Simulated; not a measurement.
**NaScO₂ under strains and displacements**

Level of theory: DFT PBE, scalar-relativistic, plane waves, PAW.

Settings: cutoff 420 eV, Γ-centred mesh 9×9×9 on the computed 4-atom cell, Gaussian smearing of 0.02 eV; no spin polarisation.

Reference cell:

```
CELL_PARAMETERS angstrom
1.58300 0.91395 5.42333
-1.58300 0.91395 5.42333
0.00000 -1.82789 5.42333
ATOMIC_POSITIONS crystal
Na 0.50000 0.50000 0.50000
Sc 0.00000 0.00000 0.00000
O 0.26200 0.26200 0.26200
O 0.73800 0.73800 0.73800
```

Each variant moves atoms of this cell by the vectors given, if any (Å), and then applies a symmetric strain (tensor components, Cartesian axes). The reference cell isn't relaxed at this level. Energies are per atom at zero smearing, counted from the lowest variant. Pressure is positive in compression.

1. strain (xx yy zz yz xz xy, %) 3.05 3.05 0.05 0.00 0.00 0.00; moves: O3 (0.000, 0.000, 0.354); O4 (0.000, 0.000, -0.354)
2. strain (xx yy zz yz xz xy, %) 0.07 0.47 -0.62 1.00 0.05 0.95; moves: Na1 (0.053, 0.031, -0.046); Sc2 (0.037, -0.154, -0.106); O3 (-0.119, -0.014, 0.109); O4 (0.028, 0.137, 0.043)
3. strain (xx yy zz yz xz xy, %) 0.89 0.89 9.89 0.00 0.00 0.00; moves: O3 (0.000, 0.000, -0.141); O4 (0.000, 0.000, 0.141)
4. strain (xx yy zz yz xz xy, %) 0.67 0.67 -8.33 0.00 0.00 0.00; moves: O3 (0.000, 0.000, 0.354); O4 (0.000, 0.000, -0.354)
5. strain (xx yy zz yz xz xy, %) 6.12 6.12 0.12 0.00 0.00 0.00; moves: O3 (0.000, 0.000, -0.042); O4 (0.000, 0.000, 0.042)
6. strain (xx yy zz yz xz xy, %) 0.24 0.24 3.24 0.00 0.00 0.00; moves: Na1 (0.000, 0.000, -0.059); Sc2 (0.000, 0.000, -0.054); O3 (0.000, 0.000, 0.029); O4 (0.000, 0.000, 0.084)
7. strain (xx yy zz yz xz xy, %) -2.61 -2.61 -4.12 0.00 0.00 0.00; moves: O3 (0.000, 0.000, 0.042); O4 (0.000, 0.000, -0.042)
8. strain (xx yy zz yz xz xy, %) -1.72 -1.72 7.28 0.00 0.00 0.00; moves: O3 (0.000, 0.000, -0.141); O4 (0.000, 0.000, 0.141)
9. strain (xx yy zz yz xz xy, %) -1.81 -1.81 -4.81 0.00 0.00 0.00; moves: O3 (0.000, 0.000, 0.141); O4 (0.000, 0.000, -0.141)

```csv
variant,ΔE (meV/atom),P (GPa),largest force (eV/Å),gap on mesh (eV),space group
1,248.1,12.32,4.29,3.07,R-3m
2,75.7,7.34,3.56,3.78,P1
3,256.1,-14.68,3.49,2.38,R-3m
4,472.4,35.31,6.03,3.73,R-3m
5,71.7,-14.49,1.72,3.39,R-3m
6,6.1,-5.09,2.21,3.36,R3m
7,0.0,17.02,0.69,4.27,R-3m
8,187.6,-8.46,3.41,2.48,R-3m
9,63.9,22.00,2.48,4.69,R-3m
```

An odd mesh misses points on the zone edge, so a gap read on it can be too wide.

Run times: 9 timed runs behind this (PBE single point; inputs of 4 atoms) took 3.8 to 31 s of wall time each (median 5.9 s), on one thread (processor not recorded). The program was a development build.
